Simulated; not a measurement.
## Li4Al3Ge3ClO12: ¹⁷O NMR of the central transition

Cell: a computed structure from the Materials Project (it need not be an observed phase), atoms as given.

```cif
data_Li4Al3Ge3ClO12
_symmetry_space_group_name_H-M 'P-43n'
_symmetry_Int_Tables_number 218
_cell_length_a 8.7180
_cell_length_b 8.7180
_cell_length_c 8.7180
_cell_angle_alpha 90.000
_cell_angle_beta 90.000
_cell_angle_gamma 90.000
loop_
_atom_site_label
_atom_site_type_symbol
_atom_site_symmetry_multiplicity
_atom_site_Wyckoff_symbol
_atom_site_fract_x
_atom_site_fract_y
_atom_site_fract_z
Li Li 8 e 0.8269 0.8269 0.1731
Al Al 6 c 0.0000 0.7500 0.5000
Ge Ge 6 d 0.0000 0.5000 0.2500
Cl Cl 2 a 0.0000 0.0000 0.0000
O O 24 i 0.4019 0.8621 0.8623
```

One atom of each set is listed.

Computed with an electronic-structure code: DFT, r2SCAN, plane waves and PAW, scalar-relativistic, 500 eV cutoff, Γ-centred 3×3×3 k-points, Fermi–Dirac smearing 0.02 eV.

¹⁷O has I = 5/2 and Q = -25.58 mb (Pyykkö 2018); at 16.4 T its Larmor frequency is ν₀ = 94.7 MHz. Only the quadrupole interaction is simulated: positions count from each site's isotropic chemical shift, and J coupling is left out, as are shift anisotropy and dipolar coupling, which fast spinning averages.

Simulated pattern of one O site (fast magic-angle spinning, Gaussian broadening 0.3 kHz):

(offset (kHz), height): (-5.566, 0), (-5.419, 1), (-5.272, 5), (-5.125, 8), (-4.978, 9), (-4.832, 10), (-4.685, 10), (-4.538, 10), (-4.391, 12), (-4.244, 19), (-4.097, 27), (-3.950, 31), (-3.803, 34), (-3.656, 36), (-3.509, 39), (-3.362, 42), (-3.215, 49), (-3.068, 65), (-2.921, 92), (-2.774, 100), (-2.627, 87), (-2.480, 78), (-2.333, 75), (-2.186, 75), (-2.039, 78), (-1.892, 86), (-1.745, 96), (-1.598, 95), (-1.451, 81), (-1.304, 70), (-1.157, 62), (-1.010, 57), (-0.863, 53), (-0.717, 50), (-0.570, 48), (-0.423, 44), (-0.276, 35), (-0.129, 17), (0.018, 4), (0.165, 0)

Problem. Which |C_Q| and η does the pattern imply?

Solution. The pattern spans 5.12 kHz before broadening and its centre of gravity is at -2.20 kHz, which fixes P_Q; the places of the horns and steps fix η. That gives P_Q = 5.90 MHz, |C_Q| = 5.65 MHz and η = 0.52. The sign of C_Q can't be read from the pattern.

At O V_zz points along its one bond to Ge (within 6°).

The largest force is 0.4 eV/Å, so the atoms aren't at the calculated equilibrium and relaxing them would move these values.

The run took 2.5 min of wall time (2.5 min of CPU time) and 2 GiB at its peak, on 1 thread of Arm Neoverse V2 (aarch64; 8 cores open to the job, memory cap 2.5 GiB, no GPU), a shared host with a load of 0.4 a core.
